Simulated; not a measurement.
# AlAs: strain and displacement

```xyz
2
Lattice="0.0000 2.8304 2.8304 2.8304 0.0000 2.8304 2.8304 2.8304 0.0000" Properties=species:S:1:pos:R:3 pbc="T T T"
Al    0.0000    0.0000    0.0000
As    4.2456    4.2456    4.2456
```

Atoms are numbered in the order listed.

The cell is COD entry 1540257, as deposited and not checked against the literature; nothing was relaxed.

Theory: DFT, PBEsol, all-electron PAW with datasets made for the crystal, scalar-relativistic.

Sampling and basis: a Γ-centred 10×10×10 k mesh, Fermi–Dirac smearing of 0.05 eV, cutoff 180 eV (chosen by the program for this cell), no spin polarisation.

The unchanged cell is at 0.52 GPa.

Semilocal functionals give too small gaps.

x, y and z are the Cartesian axes of the cell as listed; fractional coordinates follow a strain, and an engineering shear is twice the off-diagonal strain component.

Vzz stands for the principal value of largest size of the field-gradient tensor, whatever its axis.

Question: With this change (equal xy, yz and zx engineering shear strains of -3 %), what becomes of the energy and stress and forces and field gradients and gap?

Answer: Energy change +16 meV/atom; stress change (xx, yy, zz, yz, xz, xy) 0.28, 0.28, 0.28, 2.47, 2.47, 2.47 GPa, compression positive; change of the force on As2 (-0.285, -0.285, -0.285) eV/Å; Vzz in 10²¹ V/m²: Al1 0 → -0.85 (η = 0.00), As2 0 → -3.06 (η = 0.00); gap on the k mesh 1.33 → 1.21 eV.

With equal xy, yz and zx engineering shear strains of -1 %: energy change +2 meV/atom; stress change (xx, yy, zz, yz, xz, xy) 0.03, 0.03, 0.03, 0.78, 0.78, 0.78 GPa, compression positive; change of the force on As2 (-0.085, -0.085, -0.085) eV/Å; Vzz in 10²¹ V/m²: Al1 0 → -0.28 (η = 0.00), As2 0 → -1.01 (η = 0.00); gap on the k mesh 1.33 → 1.29 eV.

Question: With this change (equal xy, yz and zx engineering shear strains of +2 %), what becomes of the energy and stress and forces and field gradients and gap?

Answer: Energy change +6 meV/atom; stress change (xx, yy, zz, yz, xz, xy) 0.12, 0.12, 0.12, -1.47, -1.47, -1.47 GPa, compression positive; change of the force on As2 (0.145, 0.145, 0.145) eV/Å; Vzz in 10²¹ V/m²: Al1 0 → 0.56 (η = 0.00), As2 0 → 1.97 (η = 0.00); gap on the k mesh 1.33 → 1.28 eV.

Question: With this change (equal xy, yz and zx engineering shear strains of -2 %), what becomes of the energy and stress and forces and field gradients and gap?

Answer: Energy change +7 meV/atom; stress change (xx, yy, zz, yz, xz, xy) 0.12, 0.12, 0.12, 1.61, 1.61, 1.61 GPa, compression positive; change of the force on As2 (-0.180, -0.180, -0.180) eV/Å; Vzz in 10²¹ V/m²: Al1 0 → -0.56 (η = 0.00), As2 0 → -2.03 (η = 0.00); gap on the k mesh 1.33 → 1.25 eV.

With equal xy, yz and zx engineering shear strains of +1 %: energy change +2 meV/atom; stress change (xx, yy, zz, yz, xz, xy) 0.03, 0.03, 0.03, -0.75, -0.75, -0.75 GPa, compression positive; change of the force on As2 (0.077, 0.077, 0.077) eV/Å; Vzz in 10²¹ V/m²: Al1 0 → 0.28 (η = 0.00), As2 0 → 0.99 (η = 0.00); gap on the k mesh 1.33 → 1.31 eV.

Question: With this change (equal xy, yz and zx engineering shear strains of +3 %), what becomes of the energy and stress and forces and field gradients and gap?

Answer: Energy change +14 meV/atom; stress change (xx, yy, zz, yz, xz, xy) 0.26, 0.26, 0.26, -2.15, -2.15, -2.15 GPa, compression positive; change of the force on As2 (0.207, 0.207, 0.207) eV/Å; Vzz in 10²¹ V/m²: Al1 0 → 0.83 (η = 0.00), As2 0 → 2.93 (η = 0.00); gap on the k mesh 1.33 → 1.24 eV.

Run times: 7 timed runs behind this (inputs of 2 atoms) took 11 to 12 s of wall time each (median 12 s), on one thread of Arm Neoverse V1. Launch command: `dft run input.yaml --threads 1 --pin off --max-ram 3072MiB --backend cpu --events-out ev --progress --plain --runs-dir out`. The hosts were shared, and the program was a development build.
